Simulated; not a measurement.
A 4-atom cell of Ca2AsI started from a crystallographic database, relaxed with r2SCAN in a PAW code. It is trigonal, R-3m (No. 166); a = 4.383 Å, c = 22.372 Å in the conventional setting, 31.02 Å³ an atom. Around Ca lie 3 As at 2.91 Å and 3 I at 3.41 Å; around As lie 6 Ca at 2.91 Å; around I lie 6 Ca at 3.41 Å.

The axes x, y and z are those of this cell:
```xyz
4
Lattice="2.1917 1.2654 7.4574 -2.1917 1.2654 7.4574 0.0000 -2.5308 7.4574" Properties=species:S:1:pos:R:3 pbc="T T T"
Ca    0.0000    0.0000    5.1711
Ca    0.0000    0.0000   17.2010
As    0.0000    0.0000   11.1860
I     0.0000    0.0000    0.0000
```

Unstrained: With PBE the valence top lies at Γ and the conduction bottom at F, 1.544 eV higher; the smallest vertical gap, at F, is 1.845 eV. The r2SCAN gap is indirect, 1.882 eV (Γ to F), below the direct gap of 2.192 eV at F. With HSE06 the valence top lies at Γ and the conduction bottom at F, 2.248 eV higher; the smallest vertical gap, at F, is 2.618 eV. Meshes: PBE 8×8×8, r2SCAN 8×8×8, HSE06 6×6×6. Strains are changes of length per length. After each strain the atoms were relaxed again with r2SCAN in this cell and within any symmetry left, so distortions that break it or need a larger cell weren't tested; points keep the names that they have in the unstrained zone. The values are computed, spin-unpolarised, and not measurements.

(1) Estimate what isotropic -2.68 % on every length does to the gap.

(2) Apply uniaxial +2.95 % along z, other directions held. How far does the gap move, against the unstrained cell?

(3) Estimate what uniaxial -2.0 % along y, other directions held does to the gap.

(4) Apply biaxial +1.64 % in x and y, z held. How far does the gap move, against the unstrained cell?

(5) Order the strained cells by their HSE06 gap, smallest first.
A. biaxial +1.64 % in x and y, z held
B. uniaxial +2.95 % along z, other directions held
C. isotropic -2.68 % on every length

## Answers

(1) PBE: the gap goes from 1.544 to 1.282 eV (-0.262 eV); with r2SCAN the top three valence levels at Γ, grouped 2+1 from the top over 568 meV, become 2+1 over 647 meV. r2SCAN: the gap goes from 1.882 to 1.612 eV (-0.270 eV). HSE06: the gap goes from 2.248 to 1.962 eV (-0.286 eV). The r2SCAN energy rises by 23.1 meV an atom.

(2) PBE: the gap goes from 1.544 to 1.588 eV (+0.044 eV); with r2SCAN the top three valence levels at Γ, grouped 2+1 from the top over 568 meV, become 2+1 over 705 meV. r2SCAN: the gap goes from 1.882 to 1.925 eV (+0.043 eV). HSE06: the gap goes from 2.248 to 2.290 eV (+0.042 eV). The r2SCAN energy rises by 4.4 meV an atom.

(3) PBE: the gap goes from 1.544 to 1.421 eV (-0.123 eV); with r2SCAN the top three valence levels at Γ, grouped 2+1 from the top over 568 meV, become 1+1+1 over 701 meV. r2SCAN: the gap goes from 1.882 to 1.753 eV (-0.129 eV). The r2SCAN energy rises by 2.8 meV an atom.

(4) PBE: the gap goes from 1.544 to 1.650 eV (+0.106 eV); with r2SCAN the top three valence levels at Γ, grouped 2+1 from the top over 568 meV, become 2+1 over 442 meV. r2SCAN: the gap goes from 1.882 to 1.993 eV (+0.111 eV). HSE06: the gap goes from 2.248 to 2.366 eV (+0.118 eV). The r2SCAN energy rises by 4.6 meV an atom.

(5) C (1.96 eV), B (2.29 eV), A (2.37 eV).

No spin-orbit coupling is included; it can move band edges with weight on the heavy atoms by tenths of an eV.

The splittings at Γ are without spin-orbit coupling, which is tenths of an eV in such compounds, regroups them and changes the shifts of the gap.

Wall time of the runs with 4 atoms in the input: PBE single point (5 runs), 4.5 to 10 s each; r2SCAN single point (5 runs), 11 to 24 s each; HSE06 single point (4 runs), 3.9 to 4.9 min each. They ran on 4 threads of Arm Neoverse V1. Launch command: `dft run input.yaml --threads 4 --pin off --max-ram 4608MiB --backend cpu --events-out ev --progress --plain --runs-dir out`. The times give a sense of scale, and aren't a controlled comparison. The hosts were shared, so the times are rough. The program was a development build.
